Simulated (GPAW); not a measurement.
MoPt:

```
CELL_PARAMETERS angstrom
2.82147 0.00000 0.00000
-1.41074 2.44347 0.00000
0.00000 0.00000 4.52709
ATOMIC_POSITIONS crystal
Pt 0.33333 0.66667 0.50000
Mo 0.66667 0.33333 0.00000
```

The cell comes from a database or a generator and needn't be the stable form of this composition.

| Quantity | Value |
| --- | --- |
| Program | GPAW 26.7.0 |
| Task | relaxation of cell and atoms |
| Functional | PBEsol |
| Dispersion | D4 |
| Potentials or basis | PAW data sets generated in the run's folder for this functional |
| Cutoff | 600 eV |
| Basis | pw |
| k mesh | 8 × 8 × 4 |
| Occupations | fermi-dirac, width 0.05 eV |
| Spin | no spin polarisation |

At the start: pressure -14.7 GPa; volume 15.61 Å³/atom.

Problem. How do energy, volume and symmetry change on relaxing?

Solution. Over 5 steps the energy falls by 46.7 meV/atom and the volume is 14.75 Å³/atom (-5.5 %); space group P-6m2 (No. 187, to 0.05 Å).

Step by step:
```tsv
step	energy change (eV)	largest force (eV/Å)	pressure (GPa)	volume (Å³)
1	0.0000	0.0000	-14.74	31.21
2	-0.0678	0.0000	-7.18	30.26
3	-0.0895	0.0000	1.03	29.40
4	-0.0910	0.0000	0.48	29.45
5	-0.0935	0.0000	-0.09	29.50
```

Final structure:
```cif
data_structure
_symmetry_space_group_name_H-M 'P 1'
_symmetry_Int_Tables_number 1
_cell_length_a 2.7490
_cell_length_b 2.7490
_cell_length_c 4.5073
_cell_angle_alpha 90.000
_cell_angle_beta 90.000
_cell_angle_gamma 120.000
_cell_volume 29.50
loop_
_atom_site_label
_atom_site_type_symbol
_atom_site_fract_x
_atom_site_fract_y
_atom_site_fract_z
_atom_site_occupancy
Pt1 Pt 0.33333 0.66667 0.50000 1
Mo1 Mo 0.66667 0.33333 0.00000 1
```

Caveat: the real-space grid changes only in steps as the cell moves; pairwise dispersion overbinds metals, which lowers pressure and volume.

Cost: the PBEsol+D4 cell relaxation behind this (2 atoms in its input) needed 2.2 min of wall time on one thread of Arm Neoverse V1. The host was shared with other jobs, which can slow a run.
